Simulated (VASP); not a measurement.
A run of VASP 6.6.1 is set up as follows.

INCAR

```
PREC     = Accurate       # precision mode
ENCUT    = 520            # plane-wave cutoff, eV
EDIFF    = 1E-6           # SCF threshold, eV
ISMEAR   = 0              # smearing method
SIGMA    = 0.1            # smearing width, eV
LREAL    = F              # projectors in reciprocal space
LASPH    = T              # aspherical terms in the spheres
NELM     = 80             # most SCF steps
ALGO     = Normal         # electronic algorithm
ISIF     = 2              # what is computed and relaxed
LWAVE    = F              # write WAVECAR
LCHARG   = F              # write CHGCAR
GGA      = PE             # functional
IVDW     = 12             # dispersion correction
NBANDS   = 20             # bands
```

The input KPOINTS:

```
Automatic mesh
0
Gamma
  14 14 14
```

POSCAR

```
TiRu
1.0
    3.0466639188      0.0000000000      0.0000000000
    0.0000000000      3.0466639188      0.0000000000
    0.0000000000      0.0000000000      3.0466639188
Ti Ru
1 1
Direct
    0.5000000000      0.5000000000      0.5000000000
    0.0000000000      0.0000000000      0.0000000000
```

Potentials or basis: VASP PAW PBE potentials, release 64 (Ti_sv, Ru_pv).

Run with:

```sh
$ cat potpaw_PBE.64/Ti_sv/POTCAR potpaw_PBE.64/Ru_pv/POTCAR > POTCAR
$ mpirun -np 1 vasp_std > vasp.out
```

Problem. Estimate the pressure.

Solution. -0.2 GPa.

Problem. What does it give for the band gap on the k mesh?

Solution. None (metal or under the smearing width).

Problem. Estimate the dispersion energy per atom.

Solution. -0.662 eV.

Caveat: pairwise dispersion overbinds metals, which lowers pressure and volume.

Cost: the PBE+D3(BJ) single point behind this (2 atoms in its input) took 19 s of wall time on one MPI rank of Intel Xeon 6975P-C (Granite Rapids). The host was shared, so the time is rough.
